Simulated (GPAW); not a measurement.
# MoP (P-6m2) in GPAW: a series of runs

One crystal, MoP, is run at these levels: PBE, PBE+D3(BJ); tasks: single point, relaxation of cell and atoms.

Program: GPAW 26.7.0. These are calculated values, not measurements. Logs are shortened: lines on timing, memory, paths and dates and some standing lists are left out, and cuts for length are marked. The log counts tension as positive stress, the text compression.

## 1. The structure

It takes space group P-6m2 (No. 187, hexagonal). Conventional cell: a = 3.223 Å, b = 3.223 Å, c = 3.191 Å, α = 90.00°, β = 90.00°, γ = 120.00°. Mo (site symmetry -6m2) has 6 P at 2.45 Å as nearest neighbours. P (site symmetry -6m2) is surrounded by 6 Mo at 2.45 Å.

## 2. Single point, PBE

The input, run.py:

```python
from ase.dft.bandgap import bandgap
from ase.io import read, write
from ase.units import GPa
from gpaw import GPAW, PW

atoms = read('MoP.xyz')

calc = GPAW(mode=PW(600),
            xc='PBE',
            kpts={'size': (10, 10, 8), 'gamma': True},
            occupations={'name': 'methfessel-paxton', 'order': 0, 'width': 0.028000000000000004},
            nbands=20,
            convergence={'density': 1e-05, 'energy': 1e-05},
            maxiter=150,
            txt='gpaw.txt')
atoms.calc = calc
energy = atoms.get_potential_energy()
forces = atoms.get_forces()
stress = atoms.get_stress()
calc.write('gs.gpw')
write('result.traj', atoms)
print(f'Energy: {energy:.6f} eV')
print('Forces (eV/A):')
print(forces.round(4))
print('Stress (GPa):', (stress / GPa).round(3))
print('Fermi level:', round(calc.get_fermi_level(), 4), 'eV')
print(f'Gap: {bandgap(calc)[0]:.4f} eV, direct: {bandgap(calc, direct=True)[0]:.4f} eV')
```

The input, MoP.xyz:

```xyz
2
Lattice="3.2230000000 0.0000000000 0.0000000000 -1.6115000000 2.7911998764 0.0000000000 0.0000000000 0.0000000000 3.1910000000" Properties=species:S:1:pos:R:3 pbc="T T T"
Mo     0.0000000000      0.0000000000      0.0000000000
P     -0.0000000002      1.8607999177      1.5955000000
```

Potentials or basis: GPAW PAW data sets (gpaw-data 1.2.1), pw.

Started as:

```console
OMP_NUM_THREADS=1 python run.py
```

gpaw.txt:

```text
__  _  _
 | _ |_)|_||  |
 |__||  | ||/\| - 26.7.0

Input parameters:
  mode=PW(ecut=600.0),
  convergence={'density': 1e-05, 'energy': 1e-05},
  kpts=MonkhorstPack(size=(10, 10, 8), gamma=True),
  maxiter=150,
  nbands=20,
  occupations=Occupations(name='methfessel-paxton', order=0, width=0.028000000000000004),
  xc=XC(name='PBE')

Diagonalizing LCAO Hamiltonian
Converting LCAO to pw mode

         P

       Mo

Atoms  # Å, Bohr magnetons
|   | symbol |         x |        y |        z |    initial magnetic moments |
|---|--------|-----------|----------|----------|-----------------------------|
| 0 |     Mo |  0.000000 | 0.000000 | 0.000000 | ( 0.0000,  0.0000,  0.0000) |
| 1 |      P | -0.000000 | 1.860800 | 1.595500 | ( 0.0000,  0.0000,  0.0000) |

Unit cell  # Å
| periodic |         x |        y |        z |  lengths |     angles |
|----------|-----------|----------|----------|----------|------------|
|      yes |  3.223000 | 0.000000 | 0.000000 | 3.223000 |  90.000000 |
|      yes | -1.611500 | 2.791200 | 0.000000 | 3.223000 |  90.000000 |
|      yes |  0.000000 | 0.000000 | 3.191000 | 3.191000 | 120.000000 |

Number of symmetries: 12
Symmetry operations  # r_c * U_cc + t_c -> r_c
|    | kind |            matrix            |
|----|------|------------------------------|
|  0 |  σ   |  1, 1, 0,  0,-1, 0,  0, 0, 1 |
|  1 |  C2  |  1, 1, 0,  0,-1, 0,  0, 0,-1 |
|  2 |  E   |  1, 0, 0,  0, 1, 0,  0, 0, 1 |
|  3 |  σ   |  1, 0, 0,  0, 1, 0,  0, 0,-1 |
|  4 |  C3  |  0, 1, 0, -1,-1, 0,  0, 0, 1 |
|  5 |  S3  |  0, 1, 0, -1,-1, 0,  0, 0,-1 |
|  6 |  σ   |  0,-1, 0, -1, 0, 0,  0, 0, 1 |
|  7 |  C2  |  0,-1, 0, -1, 0, 0,  0, 0,-1 |
|  8 |  σ   | -1, 0, 0,  1, 1, 0,  0, 0, 1 |
|  9 |  C2  | -1, 0, 0,  1, 1, 0,  0, 0,-1 |
| 10 |  C3  | -1,-1, 0,  1, 0, 0,  0, 0, 1 |
| 11 |  S3  | -1,-1, 0,  1, 0, 0,  0, 0,-1 |

BZ-sampling:
  Number of BZ points: 800
  Number of IBZ points: 70

  Monkhorst-Pack size: [10, 10, 8]
  Monkhorst-Pack shift: [0.05, 0.05, 0.0625]

K-points  # in reciprocal-cell coordinates
|     |                                coordinates |     weight |
|-----|--------------------------------------------|------------|
|   0 | (  0.00000000,   0.00000000,   0.00000000) | 0.00125000 |
|   1 | (  0.00000000,   0.00000000,   0.12500000) | 0.00250000 |
|   2 | (  0.00000000,   0.00000000,   0.25000000) | 0.00250000 |
|   3 | (  0.00000000,   0.00000000,   0.37500000) | 0.00250000 |
|   4 | (  0.00000000,   0.00000000,   0.50000000) | 0.00125000 |
|   5 | (  0.10000000,   0.00000000,   0.00000000) | 0.00750000 |
|   6 | (  0.10000000,   0.00000000,   0.12500000) | 0.01500000 |
|   7 | (  0.10000000,   0.00000000,   0.25000000) | 0.01500000 |
|   8 | (  0.10000000,   0.00000000,   0.37500000) | 0.01500000 |
|   9 | (  0.10000000,   0.00000000,   0.50000000) | 0.00750000 |
| ... |                                            |            |
|  69 | (  0.50000000,   0.50000000,   0.50000000) | 0.00375000 |

Plane wave coefficients: 974
Cutoff: 600.0 eV

Spin-components: 1 (collinear spins)
Bands:           20
Projectors:      11
Spin-degeneracy: 2
Datatype:        complex128

Parallelization:
  kpt:    1
  domain: 1
  band:   1

Density:
  Valence electrons: 19.0
  Components: 1
  Grid points: [20 20 20]
  Charge: 0.0  # |e|

Potential:
  Grid points: [20 20 20]

species:
  Mo:
    name:    Molybdenum
    Z:       42.0
    valence: 14
    core:    28
    charge:  0.0  # [|e|]
    compensation charges:
      type: gauss
      rc: 0.38  # [Å]
      lmax: 2
    cutoffs:
      filter: 2.16  # [Å]
      core: 1.42  # [Å]
    projectors
    | kind |    occ | energy [eV] | rcut [Å] |
    |------|--------|-------------|----------|
    |   4s |  2.000 |     -64.307 |    1.238 |
    |   5s |  1.000 |      -4.084 |    1.238 |
    |   4p |  6.000 |     -38.491 |    1.296 |
    |   5p |  0.000 |      -1.044 |    1.296 |
    |   4d |  5.000 |      -3.754 |    1.296 |
    |    d |        |      23.458 |    1.296 |

    Using partial waves for Mo as LCAO basis

  P:
    name:    Phosphorus
    Z:       15.0
    valence: 5
    core:    10
    charge:  0.0  # [|e|]
    compensation charges:
      type: gauss
      rc: 0.30  # [Å]
      lmax: 2
    cutoffs:
      filter: 1.69  # [Å]
      core: 1.81  # [Å]
    projectors
    | kind |    occ | energy [eV] | rcut [Å] |
    |------|--------|-------------|----------|
    |   3s |  2.000 |     -13.968 |    0.953 |
    |   3p |  3.000 |      -5.506 |    0.953 |
    |    s |        |      13.244 |    0.953 |
    |    p |        |      21.705 |    0.953 |
    |    d |        |       0.000 |    0.953 |

    Using partial waves for P as LCAO basis

Reference energy: -119436.986290  # eV

eigensolver:
  PPCG
  Converge bands: occupied
  niter=2

density mixing:
  MSR1-Mixer
  Pratt-step length: 0.05
  Maximum mixing coefficient: 0.75
  Old densities: 10
  SVD Regularization: 0.005
  Good broyden scale: 1.0
  Trust region scale: 1.0
  Backstep threshold: 4.0
  History deletion threshold: 6.0
  Fourier metric: weight=20.0, sigma=0.015

occupation numbers:
  Methfessel-Paxton:
    width: 0.0280  # eV
    order: 0

poisson solver:
  ecut: 4800.0  # eV

xc functional:
  name: PBE with 2 nearest neighbor stencil

convergence criteria:
[... 6 lines left out ...]
|iter     | |      energy | eigst |  dens |
|---------|-|-------------|-------|-------|
|iter:   1| |  -19.127809 | +0.53 |       |
|iter:   2| |  -18.789184 | -1.89 | -0.98 |
|iter:   3| |  -17.974692 | -1.26 | -1.05 |
|iter:   4| |  -17.967230 | -2.89 | -1.64 |
|iter:   5| |  -17.969025 | -3.12 | -1.91 |
|iter:   6| |  -17.969096 | -4.57 | -2.59 |
|iter:   7| |  -17.969093c| -5.78 | -3.37 |
|iter:   8| |  -17.969093c| -7.45c| -4.09 |
|iter:   9| |  -17.969093c| -7.49c| -4.82 |
|iter:  10| |  -17.969093c| -8.52c| -5.53c|

Converged in 10 steps
Energy contributions relative to reference atoms: (reference = -119436.986290)

Energy contributions:
  Kinetic:          -3.754028
  Coulomb:           0.316252
  Zero:             -0.322306
  External:          0.000000
  Xc:              -14.208933
  Entropy:          -0.000157
  Spinorbit:         0.000000
  ----------------------------
  Free energy:     -17.969172
  Extrapolated:    -17.969093

dipole moment: (-7.861985, -9.327333, -11.889469)  # |e|*Ang

Fermi level: 12.449
Eigenvalues  # (at kpt = [0.000, 0.000, 0.000])
| band index |      eig [eV] | occ [0-2] |
|------------|---------------|-----------|
|          0 |       -48.800 |     2.000 |
|          1 |       -22.996 |     2.000 |
|          2 |       -22.772 |     2.000 |
|          3 |       -22.772 |     2.000 |
|          4 |        -1.465 |     2.000 |
|          5 |         8.305 |     2.000 |
|          6 |         9.173 |     2.000 |
|          7 |         9.173 |     2.000 |
|          8 |        11.734 |     2.000 |
|          9 |        12.723 |     0.000 |
|         10 |        12.723 |     0.000 |
|         11 |        16.568 |     0.000 |
|         12 |        16.568 |     0.000 |
|         13 |        18.039 |     0.000 |
|         14 |        21.378 |     0.000 |
|         15 |        21.378 |     0.000 |
|         16 |        21.437 |     0.000 |
|        ... |               |           |
|         19 |        30.774 |     0.000 |

No gap
No difference between direct/indirect transitions

Forces  # eV/Ang
|       x |       y |       z |
|---------|---------|---------|
| 0.00000 | 0.00000 | 0.00000 |  # Mo   0
| 0.00000 | 0.00000 | 0.00000 |  # P    1

Stress tensor  # eV/Ang^3
|         x |         y |         z |
|-----------|-----------|-----------|
| -0.019833 |  0.000000 |  0.000000 |
|  0.000000 | -0.019833 |  0.000000 |
|  0.000000 |  0.000000 | -0.015301 |

# Writing to gs.gpw (mode='')
```

Wall time 21 s (1 thread of Arm Neoverse V1, shared host); peak memory 0.16 GiB.

Results:

```yaml
Free_energy: -17.9692 eV
Pressure: 2.9 GPa
Band_gap_on_the_k_mesh: none (metal or under the smearing width)
```

Levels at points of the mesh, in eV from the Fermi level:
| k point | band 6 | band 7 | band 8 | band 9 | band 10 | band 11 | band 12 | band 13 | band 14 | band 15 |
| --- | --- | --- | --- | --- | --- | --- | --- | --- | --- | --- |
| (0.00, 0.00, 0.00) | -4.14 | -3.28 | -3.28 | -0.72 | 0.27 | 0.27 | 4.12 | 4.12 | 5.59 | 8.93 |
| (0.00, 0.00, 0.50) | -7.80 | -2.70 | -2.70 | -1.66 | -1.66 | 1.30 | 2.93 | 2.93 | 7.91 | 8.74 |
| (0.50, 0.50, 0.00) | -7.23 | -3.91 | -3.70 | -1.28 | -0.42 | 1.70 | 2.33 | 4.64 | 6.14 | 8.37 |
| (0.50, 0.50, 0.50) | -6.11 | -5.30 | -4.40 | -1.04 | 1.41 | 1.79 | 3.54 | 5.07 | 6.17 | 6.64 |

## 3. Relaxation of cell and atoms, PBE+D3(BJ), target pressure 5 GPa, at which the enthalpy is minimised

The input, run.py:

```python
from ase.calculators.mixing import SumCalculator
from ase.filters import FrechetCellFilter
from ase.io import read, write
from ase.optimize import BFGS
from ase.units import GPa
from dftd3.ase import DFTD3
from gpaw import GPAW, PW

atoms = read('POSCAR')

calc = GPAW(mode=PW(600),
            xc='PBE',
            kpts={'size': (10, 10, 8), 'gamma': True},
            occupations={'name': 'fermi-dirac', 'width': 0.05},
            nbands=20,
            convergence={'density': 1e-05, 'forces': 0.0001},
            maxiter=150,
            txt='gpaw.txt')
atoms.calc = SumCalculator([calc, DFTD3(method='pbe', damping='d3bj')])
opt = BFGS(FrechetCellFilter(atoms, scalar_pressure=5 * GPa), trajectory='relax.traj', logfile='-')
done = opt.run(fmax=0.02, steps=40)
calc.write('gs.gpw')
write('result.traj', atoms)
print('Converged:', done)
print('Cell:', atoms.cell.cellpar().round(4))
print('Volume:', round(atoms.get_volume(), 4))
print(atoms.get_scaled_positions().round(5))
```

The input, POSCAR:

```
MoP
1.0
    3.2230000000      0.0000000000      0.0000000000
   -1.6115000000      2.7911998764      0.0000000000
    0.0000000000      0.0000000000      3.1910000000
Mo P
1 1
Direct
    0.0000000000      0.0000000000      0.0000000000
    0.3333333333      0.6666666667      0.5000000000
```

Potentials or basis: GPAW PAW data sets (gpaw-data 1.2.1), pw.

Started as:

```console
OMP_NUM_THREADS=1 python run.py
```

gpaw.txt:

```text
__  _  _
 | _ |_)|_||  |
 |__||  | ||/\| - 26.7.0

Input parameters:
  mode=PW(ecut=600.0),
  convergence={'density': 1e-05, 'forces': 0.0001},
  kpts=MonkhorstPack(size=(10, 10, 8), gamma=True),
  maxiter=150,
  nbands=20,
  occupations=Occupations(name='fermi-dirac', width=0.05),
  xc=XC(name='PBE')

Diagonalizing LCAO Hamiltonian
Converting LCAO to pw mode

         P

       Mo

Atoms  # Å, Bohr magnetons
|   | symbol |         x |        y |        z |    initial magnetic moments |
|---|--------|-----------|----------|----------|-----------------------------|
| 0 |     Mo |  0.000000 | 0.000000 | 0.000000 | ( 0.0000,  0.0000,  0.0000) |
| 1 |      P | -0.000000 | 1.860800 | 1.595500 | ( 0.0000,  0.0000,  0.0000) |
[... 239 lines left out ...]
| 0 |     Mo |  0.000000 | -0.000000 | -0.000000 | ( 0.0000,  0.0000,  0.0000) |
| 1 |      P | -0.000000 |  1.850066 |  1.585675 | ( 0.0000,  0.0000,  0.0000) |

Unit cell  # Å
| periodic |         x |        y |         z |  lengths |     angles |
|----------|-----------|----------|-----------|----------|------------|
|      yes |  3.204408 | 0.000000 | -0.000000 | 3.204408 |  90.000000 |
|      yes | -1.602204 | 2.775098 |  0.000000 | 3.204408 |  90.000000 |
|      yes | -0.000000 | 0.000000 |  3.171350 | 3.171350 | 120.000000 |

Number of symmetries: 12
Symmetry operations  # r_c * U_cc + t_c -> r_c
|    | kind |            matrix            |
|----|------|------------------------------|
|  0 |  σ   |  1, 1, 0,  0,-1, 0,  0, 0, 1 |
|  1 |  C2  |  1, 1, 0,  0,-1, 0,  0, 0,-1 |
|  2 |  E   |  1, 0, 0,  0, 1, 0,  0, 0, 1 |
|  3 |  σ   |  1, 0, 0,  0, 1, 0,  0, 0,-1 |
|  4 |  C3  |  0, 1, 0, -1,-1, 0,  0, 0, 1 |
|  5 |  S3  |  0, 1, 0, -1,-1, 0,  0, 0,-1 |
|  6 |  σ   |  0,-1, 0, -1, 0, 0,  0, 0, 1 |
|  7 |  C2  |  0,-1, 0, -1, 0, 0,  0, 0,-1 |
|  8 |  σ   | -1, 0, 0,  1, 1, 0,  0, 0, 1 |
[... 673 lines left out ...]
Stress tensor  # eV/Ang^3
|         x |         y |         z |
|-----------|-----------|-----------|
| -0.077036 |  0.000000 |  0.000000 |
|  0.000000 | -0.077036 |  0.000000 |
|  0.000000 |  0.000000 | -0.086123 |

Forces  # eV/Ang
|       x |       y |       z |
|---------|---------|---------|
| 0.00000 | 0.00000 | 0.00000 |  # Mo   0
| 0.00000 | 0.00000 | 0.00000 |  # P    1

Interpolating wave functions to new cell

         P
[... 230 lines left out ...]
Forces  # eV/Ang
|        x |        y |       z |
|----------|----------|---------|
| -0.00000 | -0.00000 | 0.00000 |  # Mo   0
| -0.00000 |  0.00000 | 0.00000 |  # P    1

# Writing to gs.gpw (mode='')
```

Run time: 1.7 min. Hardware: 1 thread of Arm Neoverse V1, shared host; peak memory 0.23 GiB.

Results:

```yaml
Free_energy: -19.2263 eV
Relaxed_volume: 13.81 Å³/atom
Relaxed_cell: a = 3.176 Å, b = 3.176 Å, c = 3.162 Å, α = 90.00°, β = 90.00°, γ = 120.00°
Space_group_after_relaxing_to_0.05_Å: P-6m2 (No. 187)
Energy_change_on_relaxing_the_enthalpy_is_what_falls: +0.7 meV/atom
Ionic_steps: 5
Pressure_after_relaxing: 4.9 GPa
Band_gap_on_the_k_mesh: none (metal or under the smearing width)
Dispersion_energy_per_atom: -0.654 eV
```

Stress tensor (GPa, compression positive):
```
4.82 0.00 0.00
0.00 4.82 0.00
0.00 0.00 4.94
```

The path:
| step | energy change (eV) | largest force (eV/Å) | pressure (GPa) | volume (Å³) |
| --- | --- | --- | --- | --- |
| 1 | 0.0000 | 0.0000 | -4.25 | 28.71 |
| 2 | -0.0069 | 0.0000 | -0.15 | 28.20 |
| 3 | 0.0024 | 0.0000 | 5.22 | 27.60 |
| 4 | 0.0018 | 0.0000 | 5.03 | 27.61 |
| 5 | 0.0015 | 0.0000 | 4.86 | 27.61 |

Final structure:
```
Mo P
1.0
     3.17566    0.00000    0.00000
    -1.58783    2.75021    0.00000
     0.00000    0.00000    3.16159
Mo P
1 1
Cartesian
  0.0000 0.0000 0.0000
  0.0000 1.8335 1.5808
```

Caveat: the real-space grid changes only in steps as the cell moves; pairwise dispersion overbinds metals, which lowers pressure and volume.
